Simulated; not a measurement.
**BiClO with scf.n_extra_bands, scf.occupations, scf.max_iter changed**

All numbers are calculated (PBE, no spin polarisation, no spin-orbit coupling; PAW set soft_2, 420 eV, k-mesh 6×6×4), not measured. These are the settings of the reference run.

Cell:

```
Bi Cl O
1.0
     3.91047    0.00000    0.00000
     0.00000    3.91047    0.00000
     0.00000    0.00000    8.12225
Bi Cl O
2 2 2
Direct
  0.00000 0.50000 0.84267
  0.50000 0.00000 0.15733
  0.50000 0.00000 0.67131
  0.00000 0.50000 0.32869
  0.00000 0.00000 0.00000
  0.50000 0.50000 0.00000
```

The reference run of this cell is solved again as a single point with these keys changed:

| key | reference run | changed run |
| --- | --- | --- |
| scf.n_extra_bands | not typed | 0 |
| scf.occupations | {method: gaussian, width: 0.02} | {method: fermi_dirac, width: 0.3} |
| scf.max_iter | not typed | 60 |

Question: How does the changed run end?

Answer: It is refused before the calculation starts. Message: Error: inconsistent input (scf.n_extra_bands, scf.occupations.method): n_bands = 28 leaves no empty band above the 28 bands per channel that the deck's 56 electrons occupy, and the occupations search for the Fermi level (a smearing at a finite width, or tetrahedra): a level found among occupied bands alone can fill a metal as an insulator; raise scf.n_extra_bands until at least 29 bands are solved
